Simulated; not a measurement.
**Band structure of TaS2**

```xyz
6
Lattice="3.3140 0.0000 0.0000 -1.6570 2.8700 0.0000 0.0000 0.0000 12.0970" Properties=species:S:1:pos:R:3 pbc="T T T"
Ta    0.0000    0.0000    3.0242
Ta    0.0000    0.0000    9.0727
S     0.0000    1.9133    1.4662
S     1.6570    0.9567    7.5147
S     0.0000    1.9133    4.5823
S     1.6570    0.9567   10.6308
```

Atom numbers follow the list: Ta1, Ta2, S3, S4, S5, S6.

The cell is COD entry 9007815, as deposited and not checked against the literature; nothing was relaxed.

No spin–orbit coupling, which matters for the heavy atoms here.

Computed with DFT, PBE, all-electron LAPW, scalar-relativistic.

Settings: a Γ-centred 7×7×2 k mesh, Fermi–Dirac smearing of 0.01 eV, basis error target 0.5 meV/atom, no spin polarisation; the mesh is coarse along some axis.

Points in fractions of the reciprocal vectors of this cell: Γ (0, 0, 0), M (0.5, 0, 0), K (0.333, 0.333, 0), A (0, 0, 0.5), L (0.5, 0, 0.5), H (0.333, 0.333, 0.5). The path joins them by straight lines in the order Γ–M–K–Γ–A–L–H–A–L; legs that retrace an earlier one aren't tabulated. Energies are in eV from the Fermi level.

**Question.** Is there a gap?

**Answer.** none: bands cross the Fermi level, a metal.

**Question.** List the levels between -20 and 8 eV at the symmetry points.

**Answer.** 
Γ: -19.75 (×2), -19.71 (×8), -19.70 (×4), -14.24, -13.97, -12.78, -12.28, -6.24, -5.03, -2.57, -2.45 (×2), -2.41 (×2), -1.31 (×2), -1.27 (×2), -0.20, 0.65, 1.72, 3.20 (×2), 3.34 (×2), 3.42 (×2), 3.46 (×2), 4.75, 5.04, 7.93
M: -19.73 (×2), -19.73 (×2), -19.72 (×2), -19.71 (×2), -19.70 (×6), -12.39, -12.29, -12.08, -11.93, -5.90, -5.76, -4.74, -4.17, -3.87, -3.81, -2.99, -2.86, -2.23, -1.38, -1.12, -0.93, -0.42, -0.10, 3.70, 3.76, 4.02, 4.07, 4.13, 4.96 (×2), 5.03, 5.63, 5.89, 7.58
K: -19.74 (×2), -19.72 (×2), -19.71 (×2), -19.71 (×6), -19.70 (×2), -12.09 (×2), -11.89 (×2), -5.04 (×2), -4.88, -4.57, -4.13 (×2), -3.35 (×2), -3.05, -2.48, -1.86 (×2), 0.73 (×2), 2.43, 2.47, 4.34 (×2), 4.75 (×2), 6.12, 6.14 (×2), 7.52 (×2)
A: -19.75 (×2), -19.71 (×8), -19.70 (×4), -14.12 (×2), -12.51 (×2), -5.73 (×2), -2.43 (×4), -1.51 (×2), -1.29 (×4), 1.41 (×2), 3.25 (×4), 3.47 (×4), 4.90 (×2)
L: -19.73 (×2), -19.73 (×2), -19.72 (×2), -19.71 (×2), -19.70 (×6), -12.35 (×2), -12.00 (×2), -5.82 (×2), -4.58 (×2), -3.76 (×2), -2.93 (×2), -1.65 (×2), -1.25 (×2), -0.18 (×2), 3.73 (×2), 4.03 (×2), 4.36 (×2), 5.32 (×2), 5.81 (×2), 7.67 (×2)
H: -19.74 (×2), -19.72 (×2), -19.71 (×2), -19.71 (×6), -19.70 (×2), -12.09 (×2), -11.89 (×2), -5.07 (×2), -4.74 (×2), -4.00 (×2), -3.50 (×2), -2.75 (×2), -1.81 (×2), 0.75 (×2), 2.45 (×2), 4.01 (×2), 5.23 (×2), 5.90 (×2), 6.79 (×2), 7.67 (×2)

Timing: the run behind this (6 atoms in its input) needed 42 s (wall time) on 2 threads of Intel Xeon 6975P-C (Granite Rapids), with a peak memory of 0.71 GiB. Launch command: `dft run input.yaml --threads 2 --pin off --max-ram 8192MiB --backend cpu --events-out ev --progress --plain --runs-dir out`. The host was shared, and the program was a development build.
